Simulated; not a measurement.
# BN (F-43m): notebook, part 2 of 2

The steps go on from the part before.

**5. Berry-phase polarisation, r2SCAN (cell strained at random at fixed volume)**

Contents of run.py:

```python
import json

import numpy as np

import dft as az

calculation = (
    az.Crystal.from_extxyz("BN.xyz")
    .calculation()
    .kpoints(8, 8, 7)
    .functional("r2scan")
    .pseudopotentials(kind="paw")
    .occupations(method="fixed")
    .polarization()
    .forces()
    .stress()
    .band_table(publish=True)
)
outcome = calculation.run(threads=2, events_out="events.jsonl")

report = outcome.report
for line in open("events.jsonl"):
    event = json.loads(line)
    if event["event"] == "scf_iter":
        d = event["data"]
        print(f"SCF {d['iter']:3d}  HF = {d['harris_foulkes_ev']:.6f} eV  dr2 = {d['dr2_ev']:.2e} eV")
    elif event["event"] in ("relax_step", "md_step"):
        d = event["data"]
        print(f"{event['event']} {d['step']:3d}  E = {d['lagrangian_ev']:.6f} eV")
np.set_printoptions(precision=5, suppress=True, linewidth=110)
print("converged:", report["converged"], "after", report["n_iterations"], "iterations")
print(f"free energy {report['free_energy_ev']:.6f} eV, Fermi level {report['fermi_energy_ev']:.4f} eV")
for key in ("band_edges_ev", "magnetization_mub", "site_moments_mub", "site_moments_nc_mub", "forces_ev_ang",
                "stress_gpa"):
    if report.get(key) is not None:
        print(key, np.array(report[key]), sep="\n")
```

Contents of BN.xyz:

```xyz
2
Lattice="0.0199840000 1.8026310000 1.7920280000 1.8063440000 -0.0001910000 1.8122030000 1.8250640000 1.8415270000 -0.0189110000" Properties=species:S:1:pos:R:3 pbc="T T T"
N      0.9128480000      0.9109917500      0.8963300000
B      0.0000000000      0.0000000000      0.0000000000
```

Potentials or basis: built-in PAW.

Started as:

```
$ python run.py
```

Log:

```text
DeckWarning: basis.ecutwfc = 500 eV, auto-derived from the records' recommended cutoffs: set by N (their level for a meta-GGA)
PlacementWarning: RAYON_NUM_THREADS=2 ignored (pool sized by the plan → 2); use plan(threads=…)
SCF   1  HF = -543.896985 eV  dr2 = 1.27e-02 eV
SCF   2  HF = -543.987139 eV  dr2 = 1.82e-03 eV
SCF   3  HF = -543.987397 eV  dr2 = 1.30e-04 eV
SCF   4  HF = -543.987414 eV  dr2 = 2.03e-06 eV
SCF   5  HF = -543.987414 eV  dr2 = 4.33e-07 eV
SCF   6  HF = -543.987414 eV  dr2 = 1.35e-08 eV
converged: True after 6 iterations
free energy -543.987414 eV, Fermi level 10.9177 eV
band_edges_ev
[10.91765 15.80488]
magnetization_mub
0.0
forces_ev_ang
[[ 0.00525 -0.03043 -0.00483]
 [-0.00525  0.03043  0.00483]]
stress_gpa
[[-2.27858 -9.61496 -0.51571]
 [-9.61496 -7.84841  9.64443]
 [-0.51571  9.64443 -4.32928]]
```

engine_input.yaml:

```text
crystal:
  lattice:
    - [0.019984, 1.802631, 1.792028]
    - [1.806344, -0.000191, 1.812203]
    - [1.825064, 1.841527, -0.018911]
  atoms:
    - { symbol: "N", position: [0.25, 0.25, 0.25] }
    - { symbol: B, position: [0.0, 0.0, 0.0] }
kpoints:
  mp_grid:
    grid: [8, 8, 7]
hamiltonian:
  xc: r2scan
  pseudopotentials:
    kind: paw
scf:
  occupations:
    method: fixed
output:
  polarization: {}
  forces: true
  stress: true
  eigenvalues: true
```

Run time: 6.2 s. Hardware: 2 threads of Arm Neoverse V1, shared host; peak memory 0.41 GiB.

The run converged, but some of its settings lie outside the range that counts as converged (typed here: kpoints.mp_grid.grid = 8 × 8 × 7), so its numbers aren't taken as properties of the crystal.

Results:

- Free energy: -543.9874 eV
- Pressure: -4.8 GPa
- Largest force: 0.031 eV/Å
- Band gap on the k mesh: 4.89 eV, indirect (least direct gap 8.95 eV)

Caveat: the k mesh is coarse (spacing up to 0.42 Å⁻¹), so the values aren't converged; odd divisions of the mesh miss points on the zone boundary, where band edges often lie, so the gap on the mesh can be too wide; the PAW data sets were made with another functional, which shifts forces and pressure a little.

**6. Projected density of states, BPBE+D4, non-collinear spin, ferromagnetic start (volume scaled by 0.88)**

run.py, as its differences from that of step 5:

```diff
@@ -2,3 +2,5 @@
 
+import ase.io
 import numpy as np
+import spglib
 
@@ -6,10 +8,21 @@
 
+atoms = ase.io.read("BN.cif")
+cell, frac, numbers = spglib.find_primitive((atoms.cell[:], atoms.get_scaled_positions(), atoms.numbers), symprec=1e-5)
+atoms = ase.Atoms(numbers, cell=cell, scaled_positions=frac, pbc=True)
+atoms.set_initial_magnetic_moments([[0.0, 0.0, 0.5], [0.0, 0.0, 0.0]])
+
 calculation = (
-    az.Crystal.from_extxyz("BN.xyz")
+    az.Crystal.from_ase(atoms)
     .calculation()
-    .kpoints(8, 8, 7)
-    .functional("r2scan")
+    .kpoints(13, 13, 13)
+    .functional(exchange="b88", correlation="pbe", dispersion="d4")
     .pseudopotentials(kind="paw")
-    .occupations(method="fixed")
-    .polarization()
+    .spin("noncollinear", soc=False)
+    .scf(extra_bands=6)
+    .occupations(method="fermi_dirac", width=0.05)
+    .density()
+    .potential()
+    .output_files(volumetric_format="npy")
+    .electron_localization_function()
+    .density_of_states(energy_step=0.05, projected=True, nscf_kmesh=(20, 20, 20))
     .forces()
@@ -33,3 +46,3 @@
 for key in ("band_edges_ev", "magnetization_mub", "site_moments_mub", "site_moments_nc_mub", "forces_ev_ang",
-                "stress_gpa"):
+                "stress_gpa", "kpoints_frac", "eigenvalues_ev"):
     if report.get(key) is not None:
```

Contents of BN.cif:

```cif
data_BN
_cell_length_a 3.47473960
_cell_length_b 3.47473960
_cell_length_c 3.47473960
_cell_angle_alpha 90.00000000
_cell_angle_beta 90.00000000
_cell_angle_gamma 90.00000000
_space_group_name_H-M_alt 'F-43m'
_space_group_name_Hall 'F -4 2 3'
_space_group_IT_number 216
loop_
_space_group_symop_operation_xyz
'x,y,z'
'y,-x,-z'
'-x,-y,z'
'-y,x,-z'
'x,-y,-z'
'y,x,z'
'-x,y,-z'
'-y,-x,z'
'z,x,y'
'-z,y,-x'
'z,-x,-y'
'-z,-y,x'
'-z,x,-y'
'z,y,x'
'-z,-x,y'
'z,-y,-x'
'y,z,x'
'-x,-z,y'
'-y,z,-x'
'x,-z,-y'
'-y,-z,x'
'x,z,y'
'y,-z,-x'
'-x,z,-y'
'x,y+1/2,z+1/2'
'y,-x+1/2,-z+1/2'
'-x,-y+1/2,z+1/2'
'-y,x+1/2,-z+1/2'
'x,-y+1/2,-z+1/2'
'y,x+1/2,z+1/2'
'-x,y+1/2,-z+1/2'
'-y,-x+1/2,z+1/2'
'z,x+1/2,y+1/2'
'-z,y+1/2,-x+1/2'
'z,-x+1/2,-y+1/2'
'-z,-y+1/2,x+1/2'
'-z,x+1/2,-y+1/2'
'z,y+1/2,x+1/2'
'-z,-x+1/2,y+1/2'
'z,-y+1/2,-x+1/2'
'y,z+1/2,x+1/2'
'-x,-z+1/2,y+1/2'
'-y,z+1/2,-x+1/2'
'x,-z+1/2,-y+1/2'
'-y,-z+1/2,x+1/2'
'x,z+1/2,y+1/2'
'y,-z+1/2,-x+1/2'
'-x,z+1/2,-y+1/2'
'x+1/2,y,z+1/2'
'y+1/2,-x,-z+1/2'
'-x+1/2,-y,z+1/2'
'-y+1/2,x,-z+1/2'
'x+1/2,-y,-z+1/2'
'y+1/2,x,z+1/2'
'-x+1/2,y,-z+1/2'
'-y+1/2,-x,z+1/2'
'z+1/2,x,y+1/2'
'-z+1/2,y,-x+1/2'
'z+1/2,-x,-y+1/2'
'-z+1/2,-y,x+1/2'
'-z+1/2,x,-y+1/2'
'z+1/2,y,x+1/2'
'-z+1/2,-x,y+1/2'
'z+1/2,-y,-x+1/2'
'y+1/2,z,x+1/2'
'-x+1/2,-z,y+1/2'
'-y+1/2,z,-x+1/2'
'x+1/2,-z,-y+1/2'
'-y+1/2,-z,x+1/2'
'x+1/2,z,y+1/2'
'y+1/2,-z,-x+1/2'
'-x+1/2,z,-y+1/2'
'x+1/2,y+1/2,z'
'y+1/2,-x+1/2,-z'
'-x+1/2,-y+1/2,z'
'-y+1/2,x+1/2,-z'
'x+1/2,-y+1/2,-z'
'y+1/2,x+1/2,z'
'-x+1/2,y+1/2,-z'
'-y+1/2,-x+1/2,z'
'z+1/2,x+1/2,y'
'-z+1/2,y+1/2,-x'
'z+1/2,-x+1/2,-y'
'-z+1/2,-y+1/2,x'
'-z+1/2,x+1/2,-y'
'z+1/2,y+1/2,x'
'-z+1/2,-x+1/2,y'
'z+1/2,-y+1/2,-x'
'y+1/2,z+1/2,x'
'-x+1/2,-z+1/2,y'
'-y+1/2,z+1/2,-x'
'x+1/2,-z+1/2,-y'
'-y+1/2,-z+1/2,x'
'x+1/2,z+1/2,y'
'y+1/2,-z+1/2,-x'
'-x+1/2,z+1/2,-y'
loop_
_atom_site_label
_atom_site_type_symbol
_atom_site_symmetry_multiplicity
_atom_site_Wyckoff_symbol
_atom_site_fract_x
_atom_site_fract_y
_atom_site_fract_z
_atom_site_occupancy
N1 N 4 d 0.2500000000 0.2500000000 0.7500000000 1
B1 B 4 a 0.0000000000 0.0000000000 0.0000000000 1
```

Potentials or basis: built-in PAW.

Started as:

```
$ python run.py
```

Run time: 8.7 s. Hardware: 2 threads of Arm Neoverse V1, shared host; peak memory 0.42 GiB.

The run converged. Its results:

```yaml
Free_energy: -544.5704 eV
Pressure: 52.0 GPa
Band_gap_on_the_k_mesh: 4.69 eV, indirect (least direct gap 9.44 eV)
Net_moment: 0.00 μB per cell
Absolute_moment: 0.00 μB per cell
```

Levels at points of the mesh, in eV from the valence-band top:
```
           k point  band 6  band 7  band 8  band 9  band 10  band 11
(0.00, 0.00, 0.00)    0.00    0.00    0.00    9.44     9.44     9.44
```

States per cell in windows of 0.5 eV (zero at the valence-band top; states under -8 eV left out):
```
from (eV)  total  N 2p  B 2p  N 2s  B 2s
     -8.0   0.23  0.14  0.05  0.01  0.02
     -7.5   0.24  0.15  0.05  0.01  0.02
     -7.0   0.27  0.17  0.06  0.01  0.02
     -6.5   0.30  0.19  0.07  0.01  0.02
     -6.0   0.35  0.23  0.09  0.01  0.02
     -5.5   0.42  0.27  0.12  0.01  0.02
     -5.0   0.40  0.27  0.11  0.01  0.01
     -4.5   0.39  0.27  0.10  0.01  0.01
     -4.0   0.38  0.27  0.10  0.01  0.01
     -3.5   0.37  0.27  0.09  0.00  0.01
     -3.0   0.36  0.27  0.09  0.00  0.01
     -2.5   0.33  0.25  0.07  0.00  0.00
     -2.0   0.22  0.17  0.04  0.00  0.00
     -1.5   0.16  0.13  0.03  0.00  0.00
     -1.0   0.11  0.09  0.02  0.00  0.00
     -0.5   0.05  0.05  0.01  0.00  0.00
      0.0   0.00  0.00  0.00  0.00  0.00
      0.5   0.00  0.00  0.00  0.00  0.00
      1.0   0.00  0.00  0.00  0.00  0.00
      1.5   0.00  0.00  0.00  0.00  0.00
      2.0   0.00  0.00  0.00  0.00  0.00
      2.5   0.00  0.00  0.00  0.00  0.00
      3.0   0.00  0.00  0.00  0.00  0.00
      3.5   0.00  0.00  0.00  0.00  0.00
      4.0   0.00  0.00  0.00  0.00  0.00
      4.5   0.01  0.00  0.00  0.00  0.00
      5.0   0.03  0.00  0.01  0.01  0.00
      5.5   0.04  0.00  0.02  0.01  0.00
      6.0   0.06  0.00  0.03  0.02  0.00
      6.5   0.07  0.01  0.04  0.02  0.00
      7.0   0.10  0.01  0.05  0.02  0.00
      7.5   0.12  0.02  0.06  0.03  0.01
```

Moments on the atoms (μB; x, y, z):
```
N   0.00 0.00 0.00
B   0.00 0.00 0.00
```

Caveat: the potentials were made for another functional, which shifts forces and pressure; odd divisions of the mesh miss points on the zone boundary, where band edges often lie, so the gap on the mesh can be too wide; the pressure holds a Pulay correction of +1.1 GPa for the finite cutoff; the dispersion damping was fitted for another functional or another form of the correction; the starting moments weren't kept.

**7. The runs side by side**

```csv
task,level,spin,cell,k mesh,smearing,driver,eos,atoms under strain,other keys,gap on the mesh (eV),pressure (GPa),moment (μB)
equation of state,BLYP,off,as given,13 × 13 × 13,fermi-dirac 0.05 eV,calculator,birchmurnaghan,-,scf.occupations.method = fermi_dirac; scf.occupations.width = 0.05,-,-,-
elastic constants,BLYP+D4,"collinear, ferromagnetic start",as given,11 × 11 × 11,gaussian 0.01 eV,chain,-,relaxed,scf.mixing.preconditioner = kerker,4.96,-4.9,0.00
projected density of states,BPBE+D4,"non-collinear, ferromagnetic start",volume scaled by 0.88,13 × 13 × 13,fermi-dirac 0.05 eV,chain,-,-,-,4.69,52.0,0.00
```

Alike in all rows: potentials or basis built-in PAW; cutoff (eV) 420.

Caveats: the potentials were made for another functional, which shifts forces and pressure; odd divisions of the mesh miss points on the zone boundary, where band edges often lie, so the gap on the mesh can be too wide (some runs); the cell is more than 3 GPa from zero pressure, which shifts response properties (some runs); the dispersion damping was fitted for another functional or another form of the correction (some runs); the starting moments weren't kept (some runs).

Total energies depend on the potentials used, so only differences within one code and one set of settings carry meaning.
